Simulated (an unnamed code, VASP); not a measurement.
## Ni3Ge in VASP and in the unnamed code

```
CELL_PARAMETERS angstrom
3.49213 0.03304 0.01335
0.03304 3.51891 -0.03450
0.01335 -0.03450 3.51994
ATOMIC_POSITIONS crystal
Ni 0.47395 0.02326 0.51244
Ni 0.97756 0.46256 0.49582
Ni 0.46633 0.50021 0.96366
Ge 0.99678 0.02759 0.99531
```

Change from the starting cell: kmesh displaced: [4, 4, 4] Gamma-centred.

Alike in both runs: task single point; functional PBEsol; k mesh 4 × 4 × 4; occupations gaussian, width 0.1 eV; no spin polarisation.

|  | VASP | unnamed code |
| --- | --- | --- |
| version | VASP 6.6.1 | unnamed code |
| potentials or method | VASP PAW PBE potentials, release 64 (Ni, Ge_d) | scalar-relativistic, plane waves, PAW |
| plane-wave cutoff (eV) | 520 | 420 |
| valence electrons in the cell | 44 | 68 |

|  | VASP | unnamed code | unnamed code less VASP |
| --- | --- | --- | --- |
| gap on the k mesh at the Fermi level (eV) | none | none | - |
| pressure (GPa) | 9.6 | 9.4 | -0.16 |
| largest component of the traceless stress (GPa) | 4.07 | 4.09 | +0.018 |
| rms of the force components (eV/Å) | 1.256 | 1.259 | +0.0023 |

Atom by atom the forces differ by 0.009 eV/Å (rms over components). A gap of «none» marks a metal or a gap that the smearing closes. The two sets of potentials don't hold the same shells in valence.

Caveats: the k mesh is coarse (spacing up to 0.45 Å⁻¹), so the values aren't converged; the PAW data sets were made with another functional, which shifts forces and pressure a little (VASP). Spin polarisation is off, so any magnetic state and its effect on volume and gap are missing.

How long it took:

- unnamed code: 11 s of wall time on 1 thread of an Intel Xeon at 2.5 GHz (Skylake/Cascade Lake), started by `dft run input.yaml --threads 1 --pin off --max-ram 2560MiB --backend cpu --events-out ev --progress --plain --runs-dir out`.

Each run was timed once on a shared host, so it is rough. A run may also have computed things that aren't shown. The unnamed code was a development build.
